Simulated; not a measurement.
The cell is COD entry 1537612, as deposited and not checked against the literature; nothing was relaxed. It differs from other determinations. The listed cell was then made from it by scaling, straining or moving an atom.

An input for YSb: DFT, PBE, all-electron PAW with datasets made for the crystal, scalar-relativistic.

Command: `dft run input.yaml --threads 1 --pin off --max-ram 2048MiB --backend cpu --events-out ev --progress --plain --runs-dir out` The run took 7 s on 1 thread of Arm Neoverse V2, with other jobs on the host, peak memory 0.48 GiB.

```yaml
crystal:
  lattice:
    - [0.0, 3.0425322369, 3.0425322369]
    - [3.0425322369, 0.0, 3.0425322369]
    - [3.0425322369, 3.0425322369, 0.0]
  atoms:
    - { symbol: "Y", position: [0.5, 0.5, 0.5] }
    - { symbol: Sb, position: [0.0, 0.0, 0.0] }
kpoints:
  mp_grid: { grid: [11, 11, 11] }
scf:
  occupations: { method: fermi_dirac, width: 0.03 }
hamiltonian:
  xc: pbe
  pseudopotentials: { kind: all_electron, datasets: crystal }
output:
  forces: true
  stress: true
  eigenvalues: true
  efg: { contact_densities: true }
```

Set-up and iterations as logged by the program (the results part is left out, to be predicted):

```
hamiltonian.pseudopotentials.datasets: crystal makes datasets for this crystal and solves the spheres of its atoms anew in each pass: cutoff 240.0 eV, the density's 960.0 eV; for an error of 0.50 meV an atom under PBE, 1.0 meV for the cell; an energy difference from a run of another recipe may be off by several times the error for the cell, under r2SCAN by more, where some 0.1 meV an atom stays at smaller errors; Y in spheres of 1.376 Å, 11 of its electrons in bands; Sb in spheres of 1.376 Å, 15 of its electrons in bands
Engine: dft
Pseudopotentials: kind: all_electron
Pseudopotential: Y, paw, valence charge 11, recommended cutoff 240 eV (normal), Koelling and Harmon's equation, gaussian nucleus
Pseudopotential: Sb, paw, valence charge 15, recommended cutoff 240 eV (normal), Koelling and Harmon's equation, gaussian nucleus
Functional definition: PBE
  parameter kappa = 0.804
  parameter beta = 0.06672455060314922
  exchange = pbe_x(kappa = kappa, mu = beta*pi^2/3)
  correlation = pbe_c(beta = beta)
Crystal: 2 atoms, lattice volume = 56.329 Å³
Basis set: ecut = 240 eV, 531 PW (Γ), exchange–correlation on 48×48×48 points (8 copies of the dense FFT grid, shifted against one another)
Bands: 17, of which v1, the nominal top of the filled ones, is band 13 counted from 1 (12 counted from 0)
Symmetry: 48 space group operations
Space group: Fm-3m (ITA 225), of the structure as read, at distance tolerance 3.8e-5 Å
k-points: 56 of 1331
Non-local potential: Y, projectors of the file, l = 0: 2, l = 1: 2, l = 2: 2
Non-local potential: Sb, projectors of the file, l = 0: 1, l = 1: 1, l = 2: 2
PAW form: soft (Blöchl's): semilocal exchange-correlation on the pseudo side does not see the compensation charge
PAW one-centre angular grid: Y, 590 points (default); XC on its mesh's 1893 points in the sphere
PAW one-centre angular grid: Sb, 590 points (default); XC on its mesh's 1863 points in the sphere
Initial density: superposition of atomic densities (neutral atoms: chi_scale 0, normalization atom)
Initial wavefunctions: pseudopotential atomic-orbital guess
Functional: x = pbe(κ = 0.804, μ = 0.2195149727645171), c = pbe(β = 0.06672455060314922)
iter 1 solved again at ethr=2.26e-3 eV; its pass at ethr=1.00e-1 eV (dr2=5.88e-1 eV) is discarded
SCF iter   1: F=—  HF=-268489.932752 eV  |F-HF|=—  |Δ(HF+E_count)|=         —  Δρ=2.61e-2  dr2=5.66e-1  ethr=2.26e-3  ⟨swp⟩=3.3  Hψ=4821  notcnv=0
SCF iter   2: F=—  HF=-268489.850629 eV  |F-HF|=—  |Δ(HF+E_count)|=   8.21e-2  Δρ=1.62e-2  dr2=2.07e-1  ethr=2.18e-3  ⟨swp⟩=2.6  Hψ=1937  notcnv=0
iter 3 solved again at ethr=3.65e-5 eV; its pass at ethr=7.95e-4 eV (dr2=9.48e-3 eV) is discarded
SCF iter   3: F=—  HF=-268489.825741 eV  |F-HF|=—  |Δ(HF+E_count)|=   2.49e-2  Δρ=4.30e-3  dr2=9.17e-3  ethr=3.65e-5  ⟨swp⟩=2.5  Hψ=4538  notcnv=0  defer=2
SCF iter   4: F=—  HF=-268489.830467 eV  |F-HF|=—  |Δ(HF+E_count)|=   4.73e-3  Δρ=1.48e-3  dr2=1.02e-3  ethr=3.53e-5  ⟨swp⟩=3.6  Hψ=2286  notcnv=0  defer=4
SCF iter   5: F=—  HF=-268489.832373 eV  |F-HF|=—  |Δ(HF+E_count)|=   1.91e-3  Δρ=4.14e-4  dr2=9.91e-5  ethr=3.92e-6  ⟨swp⟩=3.1  Hψ=2553  notcnv=0  defer=3
SCF iter   6: F=—  HF=-268489.832434 eV  |F-HF|=—  |Δ(HF+E_count)|=   6.10e-5  Δρ=1.69e-4  dr2=1.97e-5  ethr=3.81e-7  ⟨swp⟩=3.1  Hψ=1869  notcnv=0  defer=2
SCF iter   7: F=—  HF=-268489.832442 eV  |F-HF|=—  |Δ(HF+E_count)|=   7.34e-6  Δρ=4.08e-5  dr2=1.34e-6  ethr=7.57e-8  ⟨swp⟩=3.1  Hψ=1932  notcnv=0  defer=3
SCF iter   8: F=—  HF=-268489.832442 eV  |F-HF|=—  |Δ(HF+E_count)|=   2.02e-7  Δρ=1.24e-5  dr2=1.52e-7  ethr=5.16e-9  ⟨swp⟩=3.1  Hψ=1920  notcnv=0  defer=2
SCF iter   9: F=-268489.832442 eV  HF=-268489.832442 eV  |F-HF|=3.55e-9  |Δ(HF+E_count)|=   2.71e-8  Δρ=2.49e-6  dr2=3.74e-9  ethr=5.85e-10  ⟨swp⟩=3.1  Hψ=2011  notcnv=0  defer=2
```

(1) What pressure will this run report?

Results:

(1) 3.91 GPa (positive in compression).
